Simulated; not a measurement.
**Random displacements in SiO$_{2}$**

Method: DFT LDA, scalar-relativistic, plane waves, PAW. Settings: plane waves to 420 eV, k-mesh 8×8×8 (Γ-centred), Gaussian smearing 0.05 eV. No spin polarisation. Energies are free energies at this smearing, counted from the undisturbed cell; pressure is positive in compression.

The undisturbed cell (as given, not relaxed at this level; this form isn't the usual structure):

```yaml
crystal:
  lattice:
    - [-2.37405, 2.37405, 3.74400]
    - [2.37405, -2.37405, 3.74400]
    - [2.37405, 2.37405, -3.74400]
  atoms:
    - { symbol: Si, position: [0.00000, 0.00000, 0.00000] }
    - { symbol: Si, position: [0.75000, 0.25000, 0.50000] }
    - { symbol: O, position: [0.99838, 0.62500, 0.87338] }
    - { symbol: O, position: [0.37500, 0.24838, 0.37338] }
    - { symbol: O, position: [0.75162, 0.12500, 0.12662] }
    - { symbol: O, position: [0.87500, 0.00162, 0.62662] }
```

The atoms are displaced (Å, in the unstrained cell):

| atom | ux | uy | uz |
| --- | --- | --- | --- |
| Si1 | 0.078 | 0.086 | 0.364 |
| Si2 | 0.083 | 0.090 | -0.109 |
| O3 | -0.251 | 0.031 | -0.049 |
| O4 | 0.017 | 0.013 | -0.159 |
| O5 | -0.007 | -0.265 | -0.133 |
| O6 | 0.080 | 0.045 | 0.087 |

Strain (Voigt, engineering shear): (0.0140, -0.0025, -0.0133, 0.0083, -0.0098, -0.0065).

(1) What are the energy change, the stress and the forces?

Answers

(1) ΔE = 1361.1 meV/atom; stress (xx, yy, zz, yz, xz, xy; compression positive) (8.70, 63.17, 10.29, 10.58, 29.87, 28.85) GPa; gap on the mesh 3.37 eV.
| atom | Fx (eV/Å) | Fy | Fz |
| --- | --- | --- | --- |
| Si1 | -8.52 | -19.65 | -16.77 |
| Si2 | -6.39 | -10.66 | 0.29 |
| O3 | 10.17 | 3.04 | 9.52 |
| O4 | 9.31 | 21.90 | 8.67 |
| O5 | -0.09 | 3.18 | 0.68 |
| O6 | -4.47 | 2.19 | -2.39 |

Cost: 1 run of about 1.9 core-minutes, on Intel Xeon Processor @ 2.50GHz (Skylake/Cascade Lake) (shared hosts).